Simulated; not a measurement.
Computed with an electronic-structure code, DFT PBE, scalar-relativistic, plane waves, PAW. All cells share a 420 eV cutoff and Γ-centred k meshes spaced at most about 0.3 Å⁻¹ (2π included). No spin polarisation.

Each guess is relaxed in cell and atoms at zero pressure, on a coarse mesh first where it starts far from rest and then on a converged one. The steps can't lower the symmetry of the start, but it can rise. Energies are static (0 K, no zero-point motion).

Two unrelaxed guesses for Y2AlN3:

A.

```xyz
6
Lattice="3.5384 0.0000 0.0000 -1.7692 3.0643 0.0000 0.0000 0.0000 8.6672" Properties=species:S:1:pos:R:3 pbc="T T T"
Y     0.0000    2.0429    5.7781
Y     1.7692    1.0214    2.8890
Al    0.0000    0.0000    0.0000
N     1.7692    1.0214    7.2226
N     0.0000    0.0000    4.3336
N     0.0000    2.0429    1.4446
```

B.

```xyz
6
Lattice="5.0983 0.0000 0.0000 -2.5492 4.4153 0.0000 0.0000 0.0000 4.0476" Properties=species:S:1:pos:R:3 pbc="T T T"
Y     0.0000    2.9435    2.5994
Y     2.5492    1.4717    1.4481
Al    0.0000    0.0000    0.0000
N     0.0000    2.9435    0.8192
N     2.5492    1.4717    3.2284
N     0.0000    0.0000    2.0238
```

Task: Which guess leads to the lower structure, and by how much?

Result: Both fall into one structure. A: P-3m1 at 15.7 Å³/atom → P-3m1 at 12.7 Å³/atom; B: P-3m1 at 15.2 Å³/atom → P-3m1 at 12.7 Å³/atom. Conventional cell: a = 3.315 Å, c = 7.978 Å. Y is surrounded by 6 N at 2.38–2.40 Å and 3 Al at 3.18 Å; Al is surrounded by 6 N at 2.22 Å and 6 Y at 3.18 Å; N on a site of symmetry 3m is surrounded by 3 Al at 2.22 Å and 3 Y at 2.38 Å; N on a site of symmetry -3m has 6 Y at 2.40 Å.

```
Y Al N
1.0
     3.31491    0.00000    0.00000
    -1.65745    2.87080    0.00000
     0.00000    0.00000    7.97758
Y Al N
2 1 3
Direct
  0.33333 0.66667 0.68186
  0.66667 0.33333 0.31814
  0.00000 0.00000 0.00000
  0.33333 0.66667 0.14008
  0.66667 0.33333 0.85992
  0.00000 0.00000 0.50000
```

Cells without such a test can be saddle points. Shaken at random and relaxed again, the end of A came back. This end isn't the lowest form computed: that has Y and Al ordered on wurtzite sites, space group Cmc2_1 (No. 36), is reached from a Materials Project cell and lies 92 meV/atom below it. Some types were kept out of the candidates beforehand, so the set may lack a known form.
